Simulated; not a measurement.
Input file:

```yaml
crystal:
  lattice:
    - [4.2603115325, 0.0, 0.0]
    - [-2.1301557662, 3.6895380152, 0.0]
    - [0.0, 0.0, 7.3465914073]
  atoms:
    - { symbol: Sr, position: [0.0, 0.0, 0.0] }
    - { symbol: Zn, position: [0.6666666667, 0.3333333333, 0.3705703329] }
    - { symbol: Zn, position: [0.3333333333, 0.6666666667, 0.6294296671] }
    - { symbol: As, position: [0.6666666667, 0.3333333333, 0.7267190704] }
    - { symbol: As, position: [0.3333333333, 0.6666666667, 0.2732809296] }
basis:
  ecutwfc: 420
kpoints:
  mp_grid: { grid: [12, 12, 6] }
hamiltonian:
  xc: lda
scf:
  occupations: { method: gaussian, width: 0.01 }
output:
  forces: true
  stress: true
  eigenvalues: true
relax:
  adjacent_minimum: "off"
  f_tol: 0.01
  max_steps: 30
  cell: { stress_tol: 0.1, fix: [volume] }
```

Run as
```bash
dft run input.yaml --threads 2 --pin off --max-ram 5120MiB --backend cpu --events-out ev --progress --plain --runs-dir out
```

These are results of an electronic-structure code, DFT LDA, scalar-relativistic, plane waves, PAW, not measurements.

Abridged output (final results; tables in files aren't shown):

```
SCF 4 converged in 5 iterations: F = -19487.395348 eV  dr2 = 9.14e-11
SCF converged after 5 iterations
Free energy (F): -19487.395348 eV
Harris-Foulkes:  -19487.395348 eV  (|F-HF|=8.73e-11)
Internal energy: -19487.395348 eV  (E = F + TS)
E sigma→0 (E₀):  -19487.395348 eV
Fermi energy:    8.605790 eV
--- Per-component energies (eV) ---
  E_band       = -549.781872
  E_kinetic    = 715.577166
  E_local      = -8392.949526  (includes V_loc(G=0)·N_el)
  E_nonlocal   = 107.514611
  E_hartree    = 3916.890213
  E_xc         = -600.432754
  E_vxc        = -427.948038  (∫ρ·V_xc dr)
  E_paw        = -9616.859314  (= ΣΔE_a)
  E_vpaw       = -385.755175  (= ΣTr[D̂ρ^β])
  E_aug_tail   = -0.000692  (compensation charges beyond the density's cutoff)
  E_ewald      = -5624.693929
  E_core_change = 7.558878  (= ΣΔE_core)
  E_smearing   =  0.000000  (= −TS)
--- Forces (eV/Å), atoms counted from 1 ---
  atom   1  Sr     0.00000000     0.00000000     0.00000000
  atom   2  Zn     0.00000000     0.00000000    -0.00171640
  atom   3  Zn     0.00000000     0.00000000     0.00171640
  atom   4  As     0.00000000     0.00000000     0.00003581
  atom   5  As     0.00000000     0.00000000    -0.00003581
--- Stress (GPa, compression-positive) ---
       -5.181154       0.000000       0.000000
        0.000000      -5.181154       0.000000
        0.000000       0.000000      -5.170331
  P = ⅓ Tr σ = -5.1775 GPa (-51.775 kbar)
--- Band table (eV; the first three rows and the last of 100) ---
  k-point 0: bands = ["-26.7794", "-26.5473", "-26.5473", "-26.5471", "-26.5471", "-26.5322", "-26.5322", "-26.5320", "-26.5320", "-26.5319", "-26.5319", "-8.9269", "-8.7712", "-8.7712", "-3.2368", "-2.1583", "1.1295", "1.1295", "1.1736", "1.1736", "1.3608", "1.3608", "1.3945", "1.4297", "1.5384", "1.5384", "3.5655", "7.3042", "7.3042", "8.3797", "8.5619", "8.5619", "8.7163", "8.9864", "10.5297", "11.4858", "11.4858", "12.0602", "12.0602"]
  k-point 1: bands = ["-26.7794", "-26.5473", "-26.5473", "-26.5471", "-26.5471", "-26.5322", "-26.5322", "-26.5320", "-26.5320", "-26.5319", "-26.5319", "-8.9277", "-8.7712", "-8.7712", "-3.1884", "-2.2243", "1.1284", "1.1284", "1.1746", "1.1746", "1.3485", "1.3616", "1.3616", "1.4348", "1.5375", "1.5375", "3.7564", "7.3614", "7.3614", "7.6824", "8.4358", "8.4358", "8.6497", "9.6115", "10.7295", "11.5320", "11.5320", "12.0997", "12.0997"]
  k-point 2: bands = ["-26.7794", "-26.5473", "-26.5473", "-26.5471", "-26.5471", "-26.5322", "-26.5322", "-26.5321", "-26.5320", "-26.5319", "-26.5319", "-8.9293", "-8.7712", "-8.7712", "-3.0662", "-2.3814", "1.1262", "1.1262", "1.1767", "1.1767", "1.2777", "1.3632", "1.3632", "1.4367", "1.5357", "1.5357", "4.1995", "6.8230", "7.5237", "7.5237", "8.1518", "8.1518", "8.6619", "9.9275", "11.4354", "11.4682", "11.4682", "12.5140", "12.5140"]
  k-point 99: bands = ["-26.7725", "-26.5471", "-26.5470", "-26.5470", "-26.5438", "-26.5324", "-26.5323", "-26.5323", "-26.5316", "-26.5316", "-26.5285", "-8.9211", "-8.9211", "-8.8476", "-2.0371", "-2.0371", "1.2437", "1.2657", "1.2657", "1.2902", "1.3213", "1.3599", "1.3599", "1.4747", "1.6433", "1.6433", "3.5726", "3.5726", "4.9245", "5.8501", "6.7111", "6.7111", "10.4670", "10.4670", "12.8438", "13.1010", "13.1010", "13.1701", "14.1419"]
--- Relaxed structure (3 steps of the walk, 3 accepted, 1 SCFs on fresh bases) ---
  F+E_penalty+E_count = -19487.39534766 eV   max|allowed force component| = 1.716e-3 eV/Å   (the final SCF, on the basis selected at the relaxed cell)
  cell:  # Å, volume = 115.4780 Å³
    - [4.25789086, 0.0, 0.0]
    - [-2.12894543, 3.68744165, 0.0]
    - [0.0, 0.0, 7.35494705]
  atoms:
    - { symbol: Sr, position: [0.0, 0.0, 0.0] }
    - { symbol: Zn, position: [0.66666666, 0.33333333, 0.37059011] }
    - { symbol: Zn, position: [0.33333333, 0.66666666, 0.62940988] }
    - { symbol: As, position: [0.66666666, 0.33333333, 0.72488551] }
    - { symbol: As, position: [0.33333333, 0.66666666, 0.27511448] }
```

The relaxation met its thresholds.

It took 44 s on 2 threads of Arm Neoverse V2, with other jobs on the host, peak memory 0.62 GiB.